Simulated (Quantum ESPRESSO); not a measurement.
Crystal: NbIr.

```
Ir Nb
1.0
     2.85035    0.00000    0.00000
     0.00000    2.85035    0.00000
     0.00000    0.00000    3.86100
Ir Nb
1 1
Cartesian
  0.0000 0.0000 0.0000
  1.4252 1.4252 1.9305
```

* Program: Quantum ESPRESSO 7.5
* Task: single point
* Functional: PBE
* Potentials or basis: SSSP 1.3 efficiency PBE
* Cutoff: 748 eV
* Density cutoff: 5987 eV
* k mesh: 9 × 9 × 7
* Occupations: fermi-dirac, width 0.05 eV
* Spin: no spin polarisation

On this cell: pressure 5.9 GPa; largest force under 0.003 eV/Å; band gap on the k mesh none (metal or under the smearing width).

The same run follows on a disturbed copy (atoms moved at random, drawn with an rms of 0.05 Å):

```
CELL_PARAMETERS angstrom
2.85035 0.00000 0.00000
0.00000 2.85035 0.00000
0.00000 0.00000 3.86100
ATOMIC_POSITIONS crystal
Ir 0.00211 0.99702 0.99892
Nb 0.50037 0.51114 0.49203
```

What does the disturbed cell give?

The energy (extrapolated to zero smearing) moves by +3.9 meV/atom; pressure 6.1 GPa; largest force 0.341 eV/Å; band gap on the k mesh none (metal or under the smearing width).

Forces on the atoms (eV/Å):
```
Ir  -0.026  0.210 -0.268
Nb   0.026 -0.210  0.268
```

Stress tensor (GPa, compression positive):
```
 5.36  0.00  0.02
 0.00  5.31 -0.19
 0.02 -0.19  7.64
```

Run times: of two timed runs behind this (PBE single point; inputs of 2 atoms), the shorter took 36 s of wall time and the longer 63 s, on one thread of Intel Xeon 6975P-C (Granite Rapids) or Intel Xeon at 2.7 GHz. Launch command of the longer: `OMP_NUM_THREADS=1 pw.x -in pw.in > pw.out`. The hosts were shared, so the times are rough.
